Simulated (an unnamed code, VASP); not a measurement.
# BN: VASP beside the unnamed code

```xyz
4
Lattice="2.4674 0.0000 0.0000 -1.2337 2.1368 0.0000 0.0000 0.0000 5.3930" Properties=species:S:1:pos:R:3 pbc="T T T"
B     0.0000    1.4245    1.3483
B     1.2337    0.7123    4.0448
N     0.0000    1.4245    4.0448
N     1.2337    0.7123    1.3483
```

Alike in both runs: functional r2SCAN; dispersion D3(BJ); k mesh 10 × 10 × 4; occupations gaussian, width 0.05 eV; no spin polarisation.

The unnamed code relaxed the structure, and its values are those at the end. VASP's run is a single point on that final structure, the one shown.

|  | VASP | unnamed code |
| --- | --- | --- |
| version | VASP 6.6.1 | unnamed code |
| potentials or method | VASP PAW PBE potentials, release 64 (B, N) | scalar-relativistic, plane waves, PAW |
| plane-wave cutoff (eV) | 520 | 500 |
| valence electrons in the cell | 16 | 16 |

The unnamed code gave:

```
gap on the k mesh at the Fermi level (eV) : 4.60
least direct gap on the mesh (eV)         : 5.03
pressure (GPa)                            : 18.9
```

What did VASP give for the same quantities?

gap on the k mesh at the Fermi level (eV): 4.64; least direct gap on the mesh (eV): 5.08; pressure (GPa): 19.4.

The unnamed code warned: «dispersion_damping_borrowed».

Caveats: so large a pressure means that the cell lies far from this level's equilibrium, or that cutoff or potentials fall short (VASP); the potentials were made for another functional, which shifts forces and pressure (VASP). r2SCAN opens gaps a little over a GGA but as a rule still falls short of measured ones. A k mesh can miss the band edges.

Run times:

- unnamed code: 17 s of wall time on 2 threads of an Intel Xeon at 2.5 GHz (Skylake/Cascade Lake), started by `dft run input.yaml --threads 2 --pin off --max-ram 5120MiB --backend cpu --events-out ev --progress --plain --runs-dir out`.

Each time is that of a single run on a shared host, so it is rough. The unnamed code's time covers its whole relaxation, of 4 steps. The unnamed code was a development build. These times show the scale of the cost.
